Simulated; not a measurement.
Crystal: PdPt.

```
CELL_PARAMETERS angstrom
1.38340 0.79871 4.56037
-1.38340 0.79871 4.56037
0.00000 -1.59741 4.56037
ATOMIC_POSITIONS crystal
Pt 0.50000 0.50000 0.50000
Pd 0.00000 0.00000 0.00000
```

The cell comes from a database or a generator and needn't be the stable form of this composition.

* Program: an electronic-structure code
* Task: relaxation of cell and atoms
* Functional: PBEsol
* Potentials or basis: built-in PAW
* Cutoff: 420 eV (not typed: the program's choice for these potentials)
* k mesh: 11 × 11 × 11
* Occupations: fermi-dirac, width 0.05 eV
* Spin: no spin polarisation

At the start: volume 15.12 Å³/atom.

Task: How do energy, volume and symmetry change on relaxing?

Result: It ends after 5 steps and the volume is 14.74 Å³/atom (-2.5 %); space group R-3m (No. 166, to 0.05 Å).

Step by step:
| step | energy change (eV) | largest force (eV/Å) | volume (Å³) |
| --- | --- | --- | --- |
| 1 | 0.0000 | 0.0000 | 30.23 |
| 2 | -0.0151 | 0.0000 | 29.53 |
| 3 | -0.0153 | 0.0000 | 29.47 |
| 4 | -0.0153 | 0.0000 | 29.48 |
| 5 | -0.0150 | 0.0000 | 29.48 |

Final structure:
```
Pt Pd
1.0
     1.37638    0.79465    4.49185
    -1.37638    0.79465    4.49185
     0.00000   -1.58930    4.49185
Pt Pd
1 1
Direct
  0.50000 0.50000 0.50000
  0.00000 0.00000 0.00000
```

Caveat: the plane-wave basis is chosen anew once the cell has moved, so the energies of steps on either side of that aren't comparable; the PAW data sets come from PBE, with cores solved anew for the run's functional, which leaves a small shift of forces and pressure.

Time and hardware: the PBEsol cell relaxation behind this (2 atoms in its input) took 14 s (wall time) on 2 threads of Arm Neoverse V2, with a peak memory of 0.38 GiB. Launch command: `dft run input.yaml --threads 2 --pin off --max-ram 5632MiB --backend cpu --events-out ev --progress --plain --runs-dir out`. The host was shared, so the time is rough. The program was a development build.
